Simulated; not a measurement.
LiPd under pressure

All numbers below come from an electronic-structure code, DFT LDA, scalar-relativistic, plane waves, PAW. Plane waves to 420 eV; Γ-centred k mesh 14×14×14; Fermi-Dirac smearing of 0.15 eV. No spin polarisation. Phonons by linear response, acoustic sum rule imposed.

Equilibrium structure at this level:
```cif
data_structure
_symmetry_space_group_name_H-M 'Pm-3m'
_symmetry_Int_Tables_number 221
_cell_length_a 2.8941
_cell_length_b 2.8941
_cell_length_c 2.8941
_cell_angle_alpha 90.000
_cell_angle_beta 90.000
_cell_angle_gamma 90.000
_cell_volume 24.24
loop_
_atom_site_label
_atom_site_type_symbol
_atom_site_symmetry_multiplicity
_atom_site_Wyckoff_symbol
_atom_site_fract_x
_atom_site_fract_y
_atom_site_fract_z
_atom_site_occupancy
Li1 Li 1 a 0.00000 0.00000 0.00000 1
Pd1 Pd 1 b 0.50000 0.50000 0.50000 1
```

In a metal, frequencies and elastic constants depend on the k mesh and the smearing, soft modes and shear constants most.

Problem. The cell is relaxed again at 3 and 10 GPa. How do volume, gap and optical modes at Γ (cm⁻¹, counted from the lowest optical one; a degenerate one stands once) change?

Solution.
```
          0 GPa  3 GPa  10 GPa
    V/V0  1.000  0.972   0.920
gap (eV)   0.00   0.00    0.00
  mode 1    407    423     455
```

Cost: 3 runs of about 1.9 core-minutes in all, on Arm Neoverse N1 (shared hosts).